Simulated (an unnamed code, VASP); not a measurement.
# Two plane-wave programs on AlGaN2

Contents of INCAR:

```
SYSTEM = AlGaN2
  PREC = Accurate
  ENCUT = 520
  EDIFF = 1E-7
  ISMEAR = 0
  SIGMA = 0.01
  LREAL = .FALSE.
  LASPH = .TRUE.
  NELM = 100
  ALGO = Fast
  ISIF = 2
  LWAVE = .FALSE.
  LCHARG = .TRUE.
  GGA = PS
  LELF = .TRUE.
  LVHAR = .TRUE.
  NBANDS = 21
```

The input KPOINTS:

```
regular mesh
0
G
  8 8 6
  0 0 0
```

POSCAR

```
AlGaN2
1.0
    3.1425811716      0.0000000000      0.0000000000
    0.0000000000      3.1425811716      0.0000000000
    0.0000000000      0.0000000000      4.4232051954
Al Ga N
1 1 2
Direct
    0.5000000000      0.5000000000      0.5000000000
    0.0000000000      0.0000000000      0.0000000000
    0.5000000000      0.0000000000      0.7396430021
    0.0000000000      0.5000000000      0.2603569979
```

Input for the unnamed code:

```yaml
crystal:
  lattice:
    - [3.1425811716, 0.0, 0.0]
    - [0.0, 3.1425811716, 0.0]
    - [0.0, 0.0, 4.4232051954]
  atoms:
    - { symbol: Al, position: [0.5, 0.5, 0.5] }
    - { symbol: Ga, position: [0.0, 0.0, 0.0] }
    - { symbol: "N", position: [0.5, 0.0, 0.7396430021] }
    - { symbol: "N", position: [0.0, 0.5, 0.2603569979] }
basis:
  ecutwfc: 420
kpoints:
  mp_grid: { grid: [8, 8, 6] }
hamiltonian:
  xc: pbesol
scf:
  occupations: { method: gaussian, width: 0.01 }
  n_extra_bands: 16
output:
  eigenvalues: true
  optics: { e_range: [0, 14], sigma: 0.1, nscf_kmesh: { grid: [12, 12, 8] } }
checkpoint:
  read: start.run
  write: ck
  compress: false
  write_wavefunctions: false
  write_every: 100000
```

Alike in both runs: task single point; functional PBEsol; k mesh 8 × 8 × 6; occupations gaussian, width 0.01 eV; no spin polarisation.

|  | VASP | unnamed code |
| --- | --- | --- |
| version | VASP 6.6.1 | unnamed code |
| potentials or method | VASP PAW PBE potentials, release 64 (Al, Ga_d, N) | scalar-relativistic, plane waves, PAW |
| plane-wave cutoff (eV) | 520 | 420 |
| valence electrons in the cell | 26 | 26 |

The unnamed code gave:

| Quantity | Value |
| --- | --- |
| gap on the k mesh at the Fermi level (eV) | 2.78 |
| least direct gap on the mesh (eV) | 2.78 |

**Question.** Estimate VASP's values.

**Answer.** gap on the k mesh at the Fermi level (eV): 2.79; least direct gap on the mesh (eV): 2.79.

 A k mesh can miss the band edges.

Run times:

- unnamed code: 35 s of wall time on 1 thread of an Intel Xeon Platinum 8488C (Sapphire Rapids), started by `dft run input.yaml --threads 1 --pin off --max-ram 3072MiB --backend cpu --events-out ev --progress --plain --runs-dir out`.

Each run was timed once on a host shared with other jobs, which can slow it. A run may also have computed things that aren't shown. The unnamed code was a development build. These times show the scale of the cost.
